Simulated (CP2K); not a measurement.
LaBi:

```xyz
2
Lattice="4.6422 0.0000 0.0000 2.3211 4.0202 0.0000 2.3211 1.3401 3.7903" Properties=species:S:1:pos:R:3 pbc="T T T"
Bi    4.6422    2.6802    1.8952
La    0.0000    0.0000    0.0000
```

| Item | Value |
| --- | --- |
| Program | CP2K 2026.2 |
| Task | single point |
| Functional | PBEsol |
| Potentials or basis | POTENTIAL_UZH Bi GTH-PBE-q5; GTH_POTENTIALS La GTH-PBE-q11; TZVP-MOLOPT-PBE-GTH, TZVP-MOLOPT-SR-GTH basis |
| Density cutoff | 6123 eV |
| k mesh | 7 × 7 × 7 |
| Occupations | fermi-dirac, width 0.05 eV |
| Spin | no spin polarisation |

On this cell: pressure 1.5 GPa; largest force zero by symmetry; band gap on the k mesh none (metal or under the smearing width).

The same run follows on a disturbed copy (atoms moved at random, drawn with an rms of 0.05 Å):

```
CELL_PARAMETERS angstrom
4.64216 0.00000 0.00000
2.32108 4.02023 0.00000
2.32108 1.34008 3.79030
ATOMIC_POSITIONS crystal
Bi 0.49889 0.50429 0.47863
La 0.00438 0.00428 0.99654
```

Question: What does the disturbed cell give?

Answer: The energy (extrapolated to zero smearing) moves by +10.7 meV/atom; pressure 1.6 GPa; largest force 0.428 eV/Å; band gap on the k mesh none (metal or under the smearing width).

Forces on the atoms (eV/Å):
```
Bi   0.292  0.104  0.296
La  -0.292 -0.104 -0.296
```

Stress tensor (GPa, compression positive):
```
 1.57 -0.19  0.07
-0.19  1.71 -0.03
 0.07 -0.03  1.58
```

Caveats: the potentials were made for another functional, which shifts forces and pressure; spin-orbit coupling is left out, which moves the levels of the heavy elements; the basis of atomic orbitals isn't converged, which shifts pressures, moduli and gaps.

Of two timed runs behind this (PBEsol single point; inputs of 2 atoms), the shorter took 72 s of wall time and the longer 1.7 min, on one thread of Arm Neoverse V2. Launch command: `OMP_NUM_THREADS=1 cp2k.psmp -i labi_scf.inp -o labi_scf.out`. The hosts were shared with other jobs, which can slow a run.
